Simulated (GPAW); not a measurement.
Crystal: TiRh3.

```xyz
4
Lattice="3.8220 0.0000 0.0000 0.0000 3.8220 0.0000 0.0000 0.0000 3.8220" Properties=species:S:1:pos:R:3 pbc="T T T"
Rh    1.9110    1.9110    0.0000
Rh    1.9110    0.0000    1.9110
Rh    0.0000    1.9110    1.9110
Ti    0.0000    0.0000    0.0000
```

* Program: GPAW 26.7.0
* Task: relaxation of cell and atoms
* Functional: PBEsol
* Dispersion: D4
* Potentials or basis: PAW data sets generated in the run's folder for this functional
* Cutoff: 600 eV
* Basis: pw
* k mesh: 7 × 7 × 7
* Occupations: fermi-dirac, width 0.05 eV
* Spin: no spin polarisation

At the start: pressure -6.8 GPa; volume 13.96 Å³/atom.

How do energy, volume and symmetry change on relaxing?

Over 3 steps the energy falls by 7.5 meV/atom and the volume is 13.57 Å³/atom (-2.7 %); space group Pm-3m (No. 221, to 0.05 Å).

The path:
| step | energy change (eV) | largest force (eV/Å) | pressure (GPa) | volume (Å³) |
| --- | --- | --- | --- | --- |
| 1 | 0.0000 | 0.0000 | -6.81 | 55.83 |
| 2 | -0.0129 | 0.0000 | -5.29 | 55.48 |
| 3 | -0.0302 | 0.0000 | 0.22 | 54.30 |

Final structure:
```cif
data_structure
_symmetry_space_group_name_H-M 'P 1'
_symmetry_Int_Tables_number 1
_cell_length_a 3.7867
_cell_length_b 3.7867
_cell_length_c 3.7867
_cell_angle_alpha 90.000
_cell_angle_beta 90.000
_cell_angle_gamma 90.000
_cell_volume 54.30
loop_
_atom_site_label
_atom_site_type_symbol
_atom_site_fract_x
_atom_site_fract_y
_atom_site_fract_z
_atom_site_occupancy
Rh1 Rh 0.50000 0.50000 0.00000 1
Rh2 Rh 0.50000 0.00000 0.50000 1
Rh3 Rh 0.00000 0.50000 0.50000 1
Ti1 Ti 0.00000 0.00000 0.00000 1
```

Caveat: the real-space grid changes only in steps as the cell moves; pairwise dispersion overbinds metals, which lowers pressure and volume.

Cost: the PBEsol+D4 cell relaxation behind this (4 atoms in its input) needed 99 s of wall time on one thread of Intel Xeon Platinum 8488C (Sapphire Rapids). The host was shared with other jobs.
